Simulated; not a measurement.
**LiCd (Fd-3m): electronic heat capacity and spin susceptibility from the density of states**

Level of theory: DFT PBE, scalar-relativistic, plane waves, PAW.

Settings: cutoff 420 eV, Γ-centred mesh 12×12×12 on the computed 4-atom cell, Gaussian smearing of 0.10 eV; no spin polarisation.

Relaxed cell: Fd-3m, a = 6.733 Å, b = 6.733 Å, c = 6.733 Å, α = 90.00°, β = 90.00°, γ = 90.00°, 4 atoms in the primitive cell. Whether it is the stable form of this composition wasn't checked.

The density of states at the Fermi level is 1.361 states/eV in the cell of 4 atoms (2 formula units; both spins, tetrahedra on a 18×18×18 mesh).

**Question.** What Sommerfeld coefficient and Pauli susceptibility does this give?

**Answer.** Per formula unit N(E_F) = 0.680 states/eV. γ = (π²/3) k_B² N(E_F) N_A = 2.357 mJ/(mol K²) per state/eV, so γ = 1.6 mJ/(mol K²), a mole of formula units. χ_P = μ_B² N(E_F) N_A = 3.23×10⁻⁵ emu/mol per state/eV gives 2.2×10⁻⁵ emu/mol. This is the bare band result: a measured γ of the same phase is as a rule larger by a factor 1 + λ from phonons and spin fluctuations, the spin part of χ is larger by the Stoner factor, and a measured χ also holds orbital and core terms. N(E_F) at one energy is sensitive to the mesh where the density of states has sharp peaks.

Cost: 1 run of about 1.3 core-minutes, on Intel Xeon Platinum 8259CL (Skylake/Cascade Lake) (shared hosts).